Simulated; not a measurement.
A 4-atom cell of Ba2NF (R-3m) from a materials database (r2SCAN geometry), in the program:

```
Ba N F
1.0
     1.99655    1.15271    6.64317
    -1.99655    1.15271    6.64317
     0.00000   -2.30541    6.64317
Ba N F
2 1 1
Direct
  0.75783 0.75783 0.75783
  0.24217 0.24217 0.24217
  0.50000 0.50000 0.50000
  0.00000 0.00000 0.00000
```

G0W0@r2SCAN with 345 empty bands, a screening cutoff of 140 eV and a 4×4×4 mesh (PAW, contour deformation) gives 1.850 eV over the mesh points, from an r2SCAN gap of 1.200 eV; it sums over 361 bands with 337 plane waves in the screening and a wave cutoff of 500 eV. G0W0 here is at a finite number of bands, screening cutoff and k mesh, not at the basis limit. No spin polarisation and no zero-point or thermal motion.

Task: Estimate the gap with empty bands 633, screening cutoff 210 eV.

Result: 1.940 eV (+0.090 eV), from a Kohn-Sham gap of 1.200 eV.

Task: Estimate the gap with frequency model Godby-Needs pole.

Result: 1.810 eV (-0.040 eV), from a Kohn-Sham gap of 1.200 eV.

The runs are scalar-relativistic, without spin-orbit coupling.

Cost: 3 timed runs behind this (inputs of 4 atoms) took 5.2 to 19 min of wall time each, on 2 threads of Arm Neoverse V2. Launch command: `dft run input.yaml --threads 2 --pin off --max-ram 3686MiB --backend cpu --events-out ev --progress --plain --runs-dir out`. The hosts were shared with other jobs. The program was a development build.
